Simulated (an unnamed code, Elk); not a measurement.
# unnamed-code LAPW against Elk on TiRu

```
Ti Ru
1.0
     3.06700    0.00000    0.00000
     0.00000    3.06700    0.00000
     0.00000    0.00000    3.06700
Ti Ru
1 1
Direct
  0.50000 0.50000 0.50000
  0.00000 0.00000 0.00000
```

Atoms are numbered in the order listed.

The cell is COD entry 1527977, as deposited and not checked against the literature; nothing was relaxed.

Methods: DFT, PBE, all-electron LAPW, scalar-relativistic (unnamed code); DFT, PBE, all-electron APW+lo, Dirac cores, scalar-relativistic bands (Elk 11.2.3 with local patches).

For LAPW: a Γ-centred 12×12×12 k mesh, Fermi–Dirac smearing of 0.05 eV, basis error target 0.5 meV/atom, no spin polarisation. Elk uses a Γ-centred 11×11×11 k mesh, Fermi–Dirac smearing of 0.0816 eV, R·Kmax = 8 on the mean sphere radius, lmax = 10.

Levels are in eV from the Fermi level of each run, named by the unnamed code's filling and matched by band index.

Question: Give the gap or its absence and band levels at some symmetry points as each program finds them.

Answer: Gap: none: bands cross the Fermi level, a metal.
```tsv
quantity	unnamed code	Elk	difference
third level below zero at X (0.000, 0.500, 0.000)	-1.774	-1.746	+0.028
highest filled level at X (0.000, 0.500, 0.000)	-0.580	-0.545	+0.035
lowest empty level at X (0.000, 0.500, 0.000)	0.621	0.664	+0.043
third level below zero at M (0.500, 0.500, 0.000)	-4.795	-4.778	+0.017
highest filled level at M (0.500, 0.500, 0.000)	-3.109	-3.084	+0.025
lowest empty level at M (0.500, 0.500, 0.000)	0.464	0.491	+0.027
third empty level at M (0.500, 0.500, 0.000)	1.265	1.283	+0.018
third level below zero at Γ (0.000, 0.000, 0.000)	-1.524	-1.502	+0.022
lowest empty level at Γ (0.000, 0.000, 0.000)	1.491	1.512	+0.021
third empty level at Γ (0.000, 0.000, 0.000)	3.200	3.235	+0.035
```

Question: How closely do the listed levels (all under 8 eV) agree, and where least?

Answer: On average within 27 meV; the largest difference is 43 meV, for the lowest empty level at X (0.000, 0.500, 0.000). Mesh, smearing or basis can differ between the runs, so the differences give a measure of numerical error and don't rank the programs.

Wall-clock times with 2 atoms in the input: unnamed code, 43 s on one thread of Arm Neoverse V1. The times give a sense of scale. Some hosts were shared, so the times are rough. The unnamed code was a development build.
